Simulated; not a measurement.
## Atomic volumes across the Zr–Si system

All numbers below come from DFT PBE, scalar-relativistic, plane waves, PAW. All cells share a 420 eV cutoff and Γ-centred k meshes spaced at most about 0.3 Å⁻¹ (about 0.25 or finer for metals, 2π included). No spin polarisation.

These are the lowest structures computed at each composition that lie within 60 meV/atom of the hull of the phases computed. The zero of energy is the elements' standard structures at the same level; no fitted shifts are applied.

```
 phase            form             source  x(Si)  ΔE_f (eV/atom)  V (Å³/atom)
 Zr2Si          I4/mcm                COD  0.333           -0.79        19.43
Zr5Si3        P6_3/mcm                COD  0.375           -0.83        19.32
Zr3Si2          P4/mbm  Materials Project  0.400           -0.90        18.74
Zr5Si4        P4_12_12  Materials Project  0.444           -0.92            ?
  ZrSi  CrB type, Cmcm                COD  0.500           -0.95        17.71
 ZrSi2            Cmcm                COD  0.667           -0.67        16.80
```

Q: Fit volume against composition (a straight line in the spirit of Zen's rule, through the compounds alone) and estimate the volume per atom of Zr5Si4.

A: Over the 5 rows the mean fraction of Si is 0.45500 and the mean volume is 18.400 Å³/atom. The sums of products of deviations are S_xx = 0.07128 and S_xy = -0.5882, so the slope is -0.5882/0.07128 = -8.252 (r = -0.98, rms misfit 0.20 Å³/atom). At 0.444 the line gives 18.400 + (-8.252) × (0.444 − 0.45500) = 18.49 Å³/atom. The computed value is 18.56 Å³/atom, so the line is off by -0.07 Å³/atom, no more than the largest miss among the fitted rows (0.32 Å³/atom). Series like this were kept mostly where the rows, the open one included, follow a line; many others don't. Its cell: P4_12_12 (No. 92), a = 7.150 Å, c = 13.073 Å.

Some candidate types were left out of the draw beforehand, so a known form may be missing.
